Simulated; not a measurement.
# GeSe (Pnma): notebook

One crystal, GeSe, is run at these levels: PBE; tasks: single point, equation of state.

All numbers are computed with an electronic-structure code; they aren't measurements. Logs are shortened: lines on timing, memory, paths and dates and some standing lists are left out, and cuts for length are marked.

## (1) Starting point

It takes space group Pnma (No. 62, orthorhombic). Conventional cell: a = 10.790 Å, b = 3.820 Å, c = 4.380 Å, α = 90.00°, β = 90.00°, γ = 90.00°. Se (site symmetry m) has 3 Ge at 2.54 to 2.58 Å as nearest neighbours. Ge (site symmetry m) is surrounded by 3 Se at 2.54 to 2.58 Å.

## (2) Single point, PBE, 21.21 Å³/atom (volume scaled by 0.94)

The input, input.yaml:

```yaml
crystal:
  lattice:
    - [10.569734113, 0.0, 0.0]
    - [0.0, 3.7420189353, 0.0]
    - [0.0, 0.0, 4.2905871562]
  atoms:
    - { symbol: Se, position: [0.148, 0.25, 0.503] }
    - { symbol: Se, position: [0.648, 0.25, 0.997] }
    - { symbol: Se, position: [0.352, 0.75, 0.003] }
    - { symbol: Se, position: [0.852, 0.75, 0.497] }
    - { symbol: Ge, position: [0.879, 0.25, 0.106] }
    - { symbol: Ge, position: [0.379, 0.25, 0.394] }
    - { symbol: Ge, position: [0.621, 0.75, 0.606] }
    - { symbol: Ge, position: [0.121, 0.75, 0.894] }
hamiltonian:
  xc: pbe
  pseudopotentials: { kind: paw, core: large }
kpoints:
  mp_grid: { grid: [3, 7, 6] }
scf:
  occupations: { method: fermi_dirac, width: 0.05 }
output:
  forces: true
  stress: true
  eigenvalues: true
```

Potentials or basis: built-in PAW large core.

The run is started by

```sh
$ dft run input.yaml --threads 2 --pin off --max-ram 5120MiB --backend cpu --events-out ev --progress --plain --runs-dir out
```

The program printed:

```text
Warning: RAYON_NUM_THREADS=2 ignored (pool sized by the plan → 2); use --threads N
Engine: dft, aarch64-unknown-linux-gnu
Pseudopotentials: kind: paw
Pseudopotential: Se, paw, valence charge 6, recommended cutoff 420 eV (normal), Se.paw#standard-large-core
Pseudopotential: Ge, paw, valence charge 14, recommended cutoff 420 eV (normal), Ge.paw
Functional definition: PBE
  parameter kappa = 0.804
  parameter beta = 0.06672455060314922
  exchange = pbe_x(kappa = kappa, mu = beta*pi^2/3)
  correlation = pbe_c(beta = beta)
Crystal: 8 atoms, lattice volume = 169.702 Å³
Basis set: ecut = 420 eV, 3317 PW (Γ), exchange–correlation on 144×54×60 points (8 copies of the dense FFT grid, shifted against one another)
Bands: 48, of which v1, the nominal top of the filled ones, is band 40 counted from 1 (39 counted from 0)
Symmetry: 8 space group operations
Space group: Pnma (ITA 62), of the structure as read, at distance tolerance 5.5e-5 Å
k-points: 32 of 126
Non-local potential: Se, projectors of the file, l = 0: 2, l = 1: 2, l = 2: 2
Non-local potential: Ge, projectors of the file, l = 0: 2, l = 1: 2, l = 2: 3, l = 3: 1
PAW form: soft (Blöchl's): semilocal exchange-correlation on the pseudo side does not see the compensation charge
PAW one-centre angular grid: Se, 110 points (default); XC on 64 Gauss nodes
PAW one-centre angular grid: Ge, 590 points (default); XC on 64 Gauss nodes
Initial density: superposition of atomic densities (chi_scale 0.1, normalization cell, long waves kept (reshape's long-wave potential 0.01 eV rms))
Initial wavefunctions: pseudopotential atomic-orbital guess
Functional: x = pbe(κ = 0.804, μ = 0.2195149727645171), c = pbe(β = 0.06672455060314922)
SCF iter   1: F=—  HF=-27494.434131 eV  |F-HF|=—  |Δ(HF+E_count)|=         —  Δρ=2.67e-2  dr2=1.23e0  ethr=3.10e-3  ⟨swp⟩=7.7  Hψ=6535  notcnv=0  defer=1
preconditioner: auto → Resta (q_TF=auto, 2.407 Å⁻¹)  ε∞=2.9  [insulator: Δε(μ)=0.450 eV  Ē_g=18.517 eV  σ=0.050 eV  W_gap=0.98  n_scr=44 (ndim 8)  ℏωp=25.5 eV  f_vac=0.000  D(μ)=0.01/eV (n_scr^D=0)  ε∞_Penn≈2.9]
SCF iter   2: F=—  HF=-27494.163844 eV  |F-HF|=—  |Δ(HF+E_count)|=   2.70e-1  Δρ=1.34e-2  dr2=2.50e-1  ethr=1.54e-3  ⟨swp⟩=3.2  Hψ=3193  notcnv=0  defer=61
SCF iter   3: F=—  HF=-27494.116357 eV  |F-HF|=—  |Δ(HF+E_count)|=   4.75e-2  Δρ=3.72e-3  dr2=2.18e-2  ethr=3.13e-4  ⟨swp⟩=3.4  Hψ=2976  notcnv=0  defer=61
SCF iter   4: F=—  HF=-27494.111149 eV  |F-HF|=—  |Δ(HF+E_count)|=   5.21e-3  Δρ=9.58e-4  dr2=1.47e-3  ethr=2.73e-5  ⟨swp⟩=2.0  Hψ=2939  notcnv=0  defer=61
SCF iter   5: F=—  HF=-27494.111452 eV  |F-HF|=—  |Δ(HF+E_count)|=   3.02e-4  Δρ=2.81e-4  dr2=1.18e-4  ethr=1.83e-6  ⟨swp⟩=2.2  Hψ=2773  notcnv=0  defer=61
SCF iter   6: F=—  HF=-27494.111560 eV  |F-HF|=—  |Δ(HF+E_count)|=   1.08e-4  Δρ=6.84e-5  dr2=8.94e-6  ethr=1.47e-7  ⟨swp⟩=3.9  Hψ=3486  notcnv=0  defer=61
SCF iter   7: F=—  HF=-27494.111555 eV  |F-HF|=—  |Δ(HF+E_count)|=   4.53e-6  Δρ=1.66e-5  dr2=4.71e-7  ethr=1.12e-8  ⟨swp⟩=2.0  Hψ=2177  notcnv=0  defer=61
SCF iter   8: F=-27494.111556 eV  HF=-27494.111556 eV  |F-HF|=2.54e-8  |Δ(HF+E_count)|=   1.49e-7  Δρ=4.14e-6  dr2=2.30e-8  ethr=1.25e-10  ⟨swp⟩=12.6  Hψ=7972  notcnv=0
SCF 1 converged in 8 iterations: F = -27494.111556 eV  dr2 = 2.30e-8
SCF converged after 8 iterations
Free energy (F): -27494.111556 eV
Harris-Foulkes:  -27494.111556 eV  (|F-HF|=2.54e-8)
Internal energy: -27494.111433 eV  (E = F + TS)
E sigma→0 (E₀):  -27494.111494 eV
Entropy (-TS):   -0.000123 eV (-0.015 meV/atom)
Fermi energy:    8.843223 eV
--- Per-component energies (eV) ---
  E_band       = -542.372182
  E_kinetic    = 850.271909
  E_local      = -10300.918167  (includes V_loc(G=0)·N_el)
  E_nonlocal   = 1874.610598
  E_hartree    = 4437.677088
  E_xc         = -1067.244553
  E_vxc        = -588.613755  (∫ρ·V_xc dr)
  E_paw        = -16880.024821  (= ΣΔE_a)
  E_vpaw       = -1253.070040  (= ΣTr[D̂ρ^β])
  E_aug_tail   = 0.001293  (compensation charges beyond the density's cutoff)
  E_ewald      = -6408.484780
  E_smearing   = -0.000123  (= −TS)
  E_closure    = 0.000000  (closes the sum)
  Σ components = -27494.111556   (vs F -27494.111556, Δ=0.00e0)
--- Forces (eV/Å), atoms counted from 1 ---
  atom   1  Se    -0.52511147     0.00000000    -0.26633049
  atom   2  Se    -0.52511147     0.00000000     0.26633049
  atom   3  Se     0.52511147     0.00000000    -0.26633049
  atom   4  Se     0.52511147     0.00000000     0.26633049
  atom   5  Ge     0.58456439     0.00000000    -0.29030158
  atom   6  Ge     0.58456439     0.00000000     0.29030158
  atom   7  Ge    -0.58456439     0.00000000    -0.29030158
  atom   8  Ge    -0.58456439     0.00000000     0.29030158
  max |Σ_I F_I| component: 1.11e-16 eV/Å
--- Stress (GPa, compression-positive) ---
        8.731257       0.000000       0.000000
        0.000000       8.007451      -0.000000
        0.000000      -0.000000       6.895706
  P = ⅓ Tr σ = 7.8781 GPa (78.781 kbar)
--- Band table (eV; the first three rows and the last of 32) ---
  k-point 0: bands = ["-16.0853", "-16.0807", "-16.0781", "-16.0780", "-16.0759", "-16.0757", "-16.0751", "-16.0736", "-16.0498", "-16.0488", "-16.0432", "-16.0413", "-16.0411", "-16.0393", "-16.0225", "-16.0203", "-16.0188", "-16.0184", "-16.0158", "-16.0146", "-6.6447", "-6.2208", "-5.0044", "-4.2700", "0.1212", "0.8378", "2.3504", "2.9923", "3.2720", "4.2481", "4.4679", "4.6841", "4.8070", "5.3052", "6.2819", "6.4665", "7.0673", "7.3720", "7.6207", "8.4700", "9.0715", "11.0476", "11.1818", "11.3863", "11.5763", "11.9359", "12.1226", "12.9538"]
  k-point 1: bands = ["-16.0847", "-16.0803", "-16.0784", "-16.0783", "-16.0765", "-16.0758", "-16.0754", "-16.0739", "-16.0488", "-16.0475", "-16.0429", "-16.0415", "-16.0408", "-16.0396", "-16.0223", "-16.0203", "-16.0187", "-16.0185", "-16.0164", "-16.0149", "-6.4952", "-6.0789", "-4.9985", "-4.3442", "-0.3776", "0.6454", "1.7268", "2.4140", "2.9692", "4.6082", "4.9823", "5.1639", "5.4653", "5.6106", "6.3555", "6.9175", "7.0594", "7.1114", "7.9123", "8.3781", "9.2225", "10.6930", "11.1829", "11.2412", "11.4294", "11.4752", "12.4536", "12.5246"]
  k-point 2: bands = ["-16.0831", "-16.0794", "-16.0792", "-16.0788", "-16.0777", "-16.0762", "-16.0758", "-16.0747", "-16.0462", "-16.0447", "-16.0423", "-16.0421", "-16.0409", "-16.0403", "-16.0215", "-16.0199", "-16.0195", "-16.0177", "-16.0176", "-16.0157", "-6.0797", "-5.6837", "-5.1110", "-4.6326", "-0.8972", "0.3065", "0.4095", "1.5555", "3.2987", "5.0136", "5.4679", "5.9005", "6.1599", "6.4199", "6.4460", "6.8322", "6.8955", "8.0022", "8.0987", "8.5798", "9.6613", "9.8911", "10.1770", "10.5767", "10.9853", "11.5348", "11.8077", "11.8158"]
  k-point 31: bands = ["-16.0867", "-16.0867", "-16.0855", "-16.0855", "-16.0695", "-16.0695", "-16.0684", "-16.0684", "-16.0469", "-16.0469", "-16.0446", "-16.0446", "-16.0354", "-16.0354", "-16.0312", "-16.0312", "-16.0139", "-16.0139", "-16.0122", "-16.0122", "-4.6998", "-4.6998", "-4.5835", "-4.5835", "0.1131", "0.1131", "0.4412", "0.4412", "2.9246", "2.9246", "3.3517", "3.3517", "4.1152", "4.1152", "4.6406", "4.6406", "6.5154", "6.5154", "7.0678", "7.0678", "10.9847", "10.9847", "11.5781", "11.5781", "13.4068", "13.4068", "13.6593", "13.6593"]
```

Wall time 11 s (2 threads of Arm Neoverse V1, shared host); peak memory 0.52 GiB.

Results:

```yaml
Free_energy: -27494.1116 eV
Pressure: 7.9 GPa
Largest_force: 0.653 eV/Å
Band_gap_on_the_k_mesh: 0.49 eV, indirect (least direct gap 0.60 eV)
```

Caveat: odd divisions of the mesh miss points on the zone boundary, where band edges often lie, so the gap on the mesh can be too wide; this set keeps more shells in the core, which shifts pressures and gaps.

## (3) Single point, PBE, 21.66 Å³/atom (volume scaled by 0.96)

input.yaml, as its differences from that of step 2:

```diff
@@ -2,5 +2,5 @@
   lattice:
-    - [10.569734113, 0.0, 0.0]
-    - [0.0, 3.7420189353, 0.0]
-    - [0.0, 0.0, 4.2905871562]
+    - [10.6441713128, 0.0, 0.0]
+    - [0.0, 3.7683720496, 0.0]
+    - [0.0, 0.0, 4.3208035542]
   atoms:
@@ -25 +25,5 @@
   eigenvalues: true
+  write_density: true
+  write_potential: true
+  elf: true
+  volumetric_format: npy
```

Potentials or basis: built-in PAW large core.

The run is started by

```sh
$ dft run input.yaml --threads 2 --pin off --max-ram 5120MiB --backend cpu --events-out ev --progress --plain --runs-dir out
```

Run time: 14 s. Hardware: 2 threads of Arm Neoverse V1, shared host; peak memory 0.53 GiB.

It converged, with:

| Property | Result |
| --- | --- |
| Free energy | -27494.2694 eV |
| Pressure | 6.2 GPa |
| Largest force | 0.490 eV/Å |
| Band gap on the k mesh | 0.54 eV, indirect (least direct gap 0.65 eV) |

Caveat: odd divisions of the mesh miss points on the zone boundary, where band edges often lie, so the gap on the mesh can be too wide; this set keeps more shells in the core, which shifts pressures and gaps.

## (4) Single point, PBE, 22.12 Å³/atom (volume scaled by 0.98)

input.yaml, as its differences from that of step 3:

```diff
@@ -2,5 +2,5 @@
   lattice:
-    - [10.6441713128, 0.0, 0.0]
-    - [0.0, 3.7683720496, 0.0]
-    - [0.0, 0.0, 4.3208035542]
+    - [10.7175817106, 0.0, 0.0]
+    - [0.0, 3.7943616436, 0.0]
+    - [0.0, 0.0, 4.3506031411]
   atoms:
@@ -25,5 +25 @@
   eigenvalues: true
-  write_density: true
-  write_potential: true
-  elf: true
-  volumetric_format: npy
```

The run is started by

```sh
$ dft run input.yaml --threads 2 --pin off --max-ram 5120MiB --backend cpu --events-out ev --progress --plain --runs-dir out
```

Wall time 10 s (2 threads of Arm Neoverse V1, shared host); peak memory 0.52 GiB.

It converged, with:

```yaml
Free_energy: -27494.3903 eV
Pressure: 4.6 GPa
Largest_force: 0.351 eV/Å
Band_gap_on_the_k_mesh: 0.59 eV, indirect (least direct gap 0.69 eV)
```

Caveat: odd divisions of the mesh miss points on the zone boundary, where band edges often lie, so the gap on the mesh can be too wide; this set keeps more shells in the core, which shifts pressures and gaps.

## (5) Single point, PBE, 22.57 Å³/atom

input.yaml, as its differences from that of step 4:

```diff
@@ -2,5 +2,5 @@
   lattice:
-    - [10.7175817106, 0.0, 0.0]
-    - [0.0, 3.7943616436, 0.0]
-    - [0.0, 0.0, 4.3506031411]
+    - [10.79, 0.0, 0.0]
+    - [0.0, 3.82, 0.0]
+    - [0.0, 0.0, 4.38]
   atoms:
@@ -25 +25,5 @@
   eigenvalues: true
+  write_density: true
+  write_potential: true
+  elf: true
+  volumetric_format: npy
```

The run is started by

```sh
$ dft run input.yaml --threads 2 --pin off --max-ram 5120MiB --backend cpu --events-out ev --progress --plain --runs-dir out
```

Wall time 15 s (2 threads of Arm Neoverse V1, shared host); peak memory 0.54 GiB.

Results (log left out):

- Free energy: -27494.4780 eV
- Pressure: 3.2 GPa
- Largest force: 0.253 eV/Å
- Band gap on the k mesh: 0.64 eV, indirect (least direct gap 0.73 eV)

Caveat: odd divisions of the mesh miss points on the zone boundary, where band edges often lie, so the gap on the mesh can be too wide; this set keeps more shells in the core, which shifts pressures and gaps.

## (6) Single point, PBE, 23.02 Å³/atom (volume scaled by 1.02)

input.yaml, as its differences from that of step 5:

```diff
@@ -2,5 +2,5 @@
   lattice:
-    - [10.79, 0.0, 0.0]
-    - [0.0, 3.82, 0.0]
-    - [0.0, 0.0, 4.38]
+    - [10.8614590362, 0.0, 0.0]
+    - [0.0, 3.8452987505, 0.0]
+    - [0.0, 0.0, 4.4090074679]
   atoms:
@@ -25,5 +25 @@
   eigenvalues: true
-  write_density: true
-  write_potential: true
-  elf: true
-  volumetric_format: npy
```

Potentials or basis: built-in PAW large core.

The run is started by

```sh
$ dft run input.yaml --threads 2 --pin off --max-ram 5120MiB --backend cpu --events-out ev --progress --plain --runs-dir out
```

It took 11 s on 2 threads of Arm Neoverse V1, shared host; peak memory 0.54 GiB.

Results (log left out):

| Quantity | Value |
| --- | --- |
| Free energy | -27494.5356 eV |
| Pressure | 1.9 GPa |
| Largest force | 0.178 eV/Å |
| Band gap on the k mesh | 0.68 eV, indirect (least direct gap 0.77 eV) |

Caveat: odd divisions of the mesh miss points on the zone boundary, where band edges often lie, so the gap on the mesh can be too wide; this set keeps more shells in the core, which shifts pressures and gaps.

## (7) Single point, PBE, 23.47 Å³/atom (volume scaled by 1.04)

input.yaml, as its differences from that of step 6:

```diff
@@ -2,5 +2,5 @@
   lattice:
-    - [10.8614590362, 0.0, 0.0]
-    - [0.0, 3.8452987505, 0.0]
-    - [0.0, 0.0, 4.4090074679]
+    - [10.9319899672, 0.0, 0.0]
+    - [0.0, 3.8702689226, 0.0]
+    - [0.0, 0.0, 4.4376381887]
   atoms:
@@ -25 +25,5 @@
   eigenvalues: true
+  write_density: true
+  write_potential: true
+  elf: true
+  volumetric_format: npy
```

The run is started by

```sh
$ dft run input.yaml --threads 2 --pin off --max-ram 5120MiB --backend cpu --events-out ev --progress --plain --runs-dir out
```

It took 15 s on 2 threads of Arm Neoverse V1, shared host; peak memory 0.55 GiB.

The run converged. Its results:

```yaml
Free_energy: -27494.5660 eV
Pressure: 0.8 GPa
Largest_force: 0.147 eV/Å
Band_gap_on_the_k_mesh: 0.72 eV, indirect (least direct gap 0.81 eV)
```

Caveat: odd divisions of the mesh miss points on the zone boundary, where band edges often lie, so the gap on the mesh can be too wide; this set keeps more shells in the core, which shifts pressures and gaps.

## (8) Single point, PBE, 23.92 Å³/atom (volume scaled by 1.06)

input.yaml, as its differences from that of step 7:

```diff
@@ -2,5 +2,5 @@
   lattice:
-    - [10.9319899672, 0.0, 0.0]
-    - [0.0, 3.8702689226, 0.0]
-    - [0.0, 0.0, 4.4376381887]
+    - [11.0016223539, 0.0, 0.0]
+    - [0.0, 3.8949209817, 0.0]
+    - [0.0, 0.0, 4.4659041622]
   atoms:
@@ -25,5 +25 @@
   eigenvalues: true
-  write_density: true
-  write_potential: true
-  elf: true
-  volumetric_format: npy
```

The run is started by

```sh
$ dft run input.yaml --threads 2 --pin off --max-ram 5120MiB --backend cpu --events-out ev --progress --plain --runs-dir out
```

Wall time 11 s (2 threads of Arm Neoverse V1, shared host); peak memory 0.55 GiB.

The run converged. Its results:

| Quantity | Value |
| --- | --- |
| Free energy | -27494.5717 eV |
| Pressure | -0.3 GPa |
| Largest force | 0.223 eV/Å |
| Band gap on the k mesh | 0.76 eV, indirect (least direct gap 0.84 eV) |

Caveat: odd divisions of the mesh miss points on the zone boundary, where band edges often lie, so the gap on the mesh can be too wide; this set keeps more shells in the core, which shifts pressures and gaps.

## (9) Equation of state, PBE

Potentials or basis: built-in PAW large core.

No new run: the results of the series are fitted here.

What came out:

```yaml
Equilibrium_volume: 23.81 Å³/atom
Bulk_modulus_at_fixed_shape_and_positions: 53 GPa
Pressure_derivative_of_the_bulk_modulus: 4.2
```

Energy against volume, from the lowest point:
```csv
volume (Å³/atom),energy (meV/atom)
21.213,57.52
21.664,37.79
22.115,22.67
22.567,11.71
23.018,4.51
23.469,0.72
23.921,0.00
```

Caveat: the cell was scaled at fixed shape and fractional positions, which overstates the stiffness of a crystal with free parameters, most of all of layers and chains; this set keeps more shells in the core, which shifts pressures and gaps.
